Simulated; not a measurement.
**How much do the gradients of KMgH₉C₂O₁₀ depend on the method?**

Cell: a Materials Project structure (computed, not necessarily an observed phase), taken as it stands.

```cif
data_KMgH9C2O10
_symmetry_space_group_name_H-M 'P-1'
_symmetry_Int_Tables_number 2
_cell_length_a 5.3574
_cell_length_b 6.7346
_cell_length_c 7.1288
_cell_angle_alpha 114.694
_cell_angle_beta 91.101
_cell_angle_gamma 107.312
loop_
_atom_site_label
_atom_site_type_symbol
_atom_site_symmetry_multiplicity
_atom_site_Wyckoff_symbol
_atom_site_fract_x
_atom_site_fract_y
_atom_site_fract_z
K K 1 a 0.0000 0.0000 0.0000
Mg Mg 1 h 0.5000 0.5000 0.5000
H3 H 1 c 0.0000 0.5000 0.0000
H4 H 2 i 0.7987 0.7951 0.3988
H5 H 2 i 0.9990 0.3301 0.5759
H6 H 2 i 0.6364 0.2593 0.1317
H9 H 2 i 0.4273 0.9144 0.7577
C C 2 i 0.3697 0.6951 0.2028
O14 O 2 i 0.7994 0.3330 0.9531
O15 O 2 i 0.3966 0.1561 0.7544
O17 O 2 i 0.7117 0.4267 0.6974
O18 O 2 i 0.8590 0.7280 0.4864
O20 O 2 i 0.5367 0.2204 0.2354
```

One atom of each set is listed.

First run. Computed with an electronic-structure code: DFT, PBE, plane waves and PAW, scalar-relativistic, 420 eV cutoff, Γ-centred 5×4×4 k-points, Fermi–Dirac smearing 0.02 eV.

```tsv
site	V_zz (10²¹ V/m²)	η
K	1.50	0.82
Mg	0.16	0.41
H3	-0.30	0.96
H4	2.68	0.14
H5	3.44	0.12
H6	2.94	0.14
H9	2.79	0.15
C	2.37	0.41
O14	11.96	0.10
O15	11.34	0.96
O17	12.04	0.96
O18	-12.83	0.85
O20	-12.74	0.80
```

Second run. The same atoms and settings, except that the functional is r2SCAN and the cutoff is 500 eV.

Problem. What does the second run give?

Solution. 

```tsv
site	V_zz	η	change of V_zz
K	1.64	0.75	+0.14
Mg	0.14	0.46	-0.02
H3	-0.24	0.33	+0.06
H4	2.58	0.15	-0.10
H5	3.35	0.12	-0.09
H6	2.85	0.15	-0.09
H9	2.70	0.16	-0.09
C	2.87	0.38	+0.50
O14	12.37	0.12	+0.41
O15	11.86	0.96	+0.52
O17	12.51	0.95	+0.47
O18	-13.17	0.84	-0.34
O20	-13.06	0.80	-0.32
```

The largest change of V_zz is on O15, from 11.34 to 11.86. In per cent, |V_zz| changes by +9 on K, -4 to -3 on H, +21 on C, +2 to +5 on O (all sites that start above 0.5). Where |V_zz| stays above 0.1, η moves most on H3, from 0.96 to 0.33.

The lattice is static: at room temperature water may turn and average the couplings of its hydrogen.
For the first run: The largest force is 0.3 eV/Å, so the atoms aren't at the calculated equilibrium and relaxing them would move these values.
For the second run: At this cell the principal stresses reach 5 GPa in size with r2SCAN, which can matter for small gradients. The largest force is 0.8 eV/Å, so the atoms aren't at the calculated equilibrium and relaxing them would move these values.

Of two timed runs behind this (inputs of 23 atoms), the shorter needed 61 s of wall time and the longer 2 min, on one thread of Arm Neoverse V1. Launch command: `dft run input.yaml --threads 1 --pin off --max-ram 2560MiB --backend cpu --events-out ev --progress --plain --runs-dir out`. The hosts were shared with other jobs. The program was a development build.
